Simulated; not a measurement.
**Fitting the PBEsol energy curve of SmSb**

Symmetry: Fm-3m, No. 225, cubic system. Conventional cell: a = 6.268 Å, b = 6.268 Å, c = 6.268 Å, α = 90.00°, β = 90.00°, γ = 90.00°. Around Sm (site symmetry m-3m) lie 6 Sb at 3.13 Å. Around Sb (site symmetry m-3m) lie 6 Sm at 3.13 Å.

The cell was scaled at fixed shape and fractions and run with an electronic-structure code, all-electron LAPW, scalar-relativistic; PBEsol, k mesh 7 × 7 × 7 on the cell of 2 atoms, fermi-dirac occupations of 0.05 eV, collinear spin, ferromagnetic start, no spin-orbit coupling. Energies are those that the program minimises, any entropy of the smearing included. For a metal such a mesh isn't converged to the digits shown. The magnetic state is the one that the start led to, which needn't be the lowest. Plain semilocal runs treat an open f shell poorly.

| V (Å³/atom) | energy over the lowest row (meV/atom) |
| --- | --- |
| 28.9351 | 33.95 |
| 29.5507 | 18.83 |
| 30.1664 | 8.42 |
| 30.7820 | ? |
| 31.3977 | 0.00 |
| 32.0133 | 1.22 |
| 32.6289 | 5.58 |

Question: Fit the third-order Birch-Murnaghan form, give V0, B0 and B′, and predict the energy left open.

Answer: With y = (V0/V)^(2/3), E = E0 + (9 V0 B0/16) [(y - 1)³ B′ + (y - 1)² (6 - 4y)]. Least squares through the rows shown give V0 = 31.4825 Å³/atom, E0 = -0.03 meV, B0 = 45.77 GPa (1 eV/Å³ = 160.218 GPa) and B′ = 4.11, with a largest miss of 0.01 meV. At V = 30.7820 the form with these constants gives 2.28 meV; the run gave 2.28 meV an atom.

Timing: the PBEsol equation of state behind this (2 atoms in its input) took 8 min of wall time on 2 threads of Arm Neoverse V2. The host was shared, and the program was a development build.
